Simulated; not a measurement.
**Al2Si2H4O9, one structure, two calculations**

Cell: a computed structure from the Materials Project (it need not be an observed phase), taken as it stands.

```cif
data_Al2Si2H4O9
_symmetry_space_group_name_H-M 'Cc'
_symmetry_Int_Tables_number 9
_cell_length_a 5.2152
_cell_length_b 9.0575
_cell_length_c 14.5899
_cell_angle_alpha 90.000
_cell_angle_beta 96.422
_cell_angle_gamma 90.000
loop_
_atom_site_label
_atom_site_type_symbol
_atom_site_symmetry_multiplicity
_atom_site_Wyckoff_symbol
_atom_site_fract_x
_atom_site_fract_y
_atom_site_fract_z
Al1 Al 4 a 0.5856 0.7545 0.2692
Al3 Al 4 a 0.5799 0.4190 0.2709
Si5 Si 4 a 0.4865 0.9010 0.4606
Si7 Si 4 a 0.5000 0.5727 0.4613
H9 H 4 a 0.5071 0.1831 0.3460
H11 H 4 a 0.7039 0.2589 0.1417
H13 H 4 a 0.6914 0.9476 0.1482
H15 H 4 a 0.2182 0.0830 0.1436
O17 O 4 a 0.5399 0.7378 0.5081
O19 O 4 a 0.2424 0.9719 0.5084
O21 O 4 a 0.7343 0.0059 0.4950
O23 O 4 a 0.4205 0.8907 0.3497
O25 O 4 a 0.4948 0.5822 0.3502
O27 O 4 a 0.4143 0.2767 0.3439
O29 O 4 a 0.2571 0.7808 0.2063
O31 O 4 a 0.7557 0.8940 0.2034
O33 O 4 a 0.1738 0.0855 0.2065
```

One atom of each set is listed; the run and its k-mesh use a cell of 34 atoms with edges of 5.23, 5.23, 14.59 Å.

First run. All values are calculated (DFT, PBE, plane waves and PAW, scalar-relativistic, 420 eV cutoff, Γ-centred 5×5×2 k-points, Fermi–Dirac smearing 0.02 eV), not measured.

```csv
site,V_zz (10²¹ V/m²),η
Al1,-1.04,0.96
Al3,-0.89,0.96
Si5,-1.36,0.52
Si7,-1.25,0.46
H11,4.03,0.06
H13,4.35,0.06
O17,8.30,0.61
O19,8.26,0.62
O21,9.16,0.31
O25,-5.84,0.99
O27,12.16,0.51
O29,12.32,0.67
O31,12.93,0.62
O33,12.34,0.68
```

Second run. The same atoms and settings, except that the functional is r2SCAN and the cutoff is 500 eV.

Question: Given the first result, estimate the second.

Answer: 

```json
{"site": "Al1", "V_zz": "-0.99", "η": "1.00", "change of V_zz": "+0.05"}
{"site": "Al3", "V_zz": "0.84", "η": "1.00", "change of V_zz": "–"}
{"site": "Si5", "V_zz": "-1.40", "η": "0.49", "change of V_zz": "-0.04"}
{"site": "Si7", "V_zz": "-1.29", "η": "0.42", "change of V_zz": "-0.04"}
{"site": "H11", "V_zz": "3.95", "η": "0.06", "change of V_zz": "-0.08"}
{"site": "H13", "V_zz": "4.27", "η": "0.06", "change of V_zz": "-0.08"}
{"site": "O17", "V_zz": "8.19", "η": "0.61", "change of V_zz": "-0.11"}
{"site": "O19", "V_zz": "8.14", "η": "0.62", "change of V_zz": "-0.12"}
{"site": "O21", "V_zz": "9.04", "η": "0.31", "change of V_zz": "-0.12"}
{"site": "O25", "V_zz": "-5.74", "η": "0.99", "change of V_zz": "+0.10"}
{"site": "O27", "V_zz": "12.66", "η": "0.48", "change of V_zz": "+0.50"}
{"site": "O29", "V_zz": "12.62", "η": "0.64", "change of V_zz": "+0.30"}
{"site": "O31", "V_zz": "13.25", "η": "0.59", "change of V_zz": "+0.32"}
{"site": "O33", "V_zz": "12.63", "η": "0.65", "change of V_zz": "+0.29"}
```

The largest change of V_zz along a kept axis is on O27, from 12.16 to 12.66. In per cent, |V_zz| changes by -5 on Al, +3 to +4 on Si, -2 on H, -2 to +4 on O (all sites that start above 0.5, bar those whose gradient vanishes or changes sign or whose main axis turns by over 40°). On Al3 the largest principal value lies along another axis in the second run, so the two V_zz can't be compared directly. The table leaves out 3 of the 17 sites, with |V_zz| up to 5.79; their tensors move by 0.12 at most along any direction. The statements above cover all sites.

For the second run: At this cell the r2SCAN pressure is -5 GPa, so with r2SCAN the cell would shrink if it were relaxed. The entry's cell may itself be off. The largest force is 0.5 eV/Å, so the atoms aren't at the calculated equilibrium and relaxing them would move these values. With these PAW files V_zz is typically within 2 to 3 % of all-electron values, but misses above 10 % occur on Al.

Of two timed runs behind this (inputs of 34 atoms), the shorter took 2.5 min of wall time and the longer 4.1 min, on one thread of Arm Neoverse V1. Launch command: `dft run input.yaml --threads 1 --pin off --max-ram 2560MiB --backend cpu --events-out ev --progress --plain --runs-dir out`. The hosts were shared with other jobs. The program was a development build.
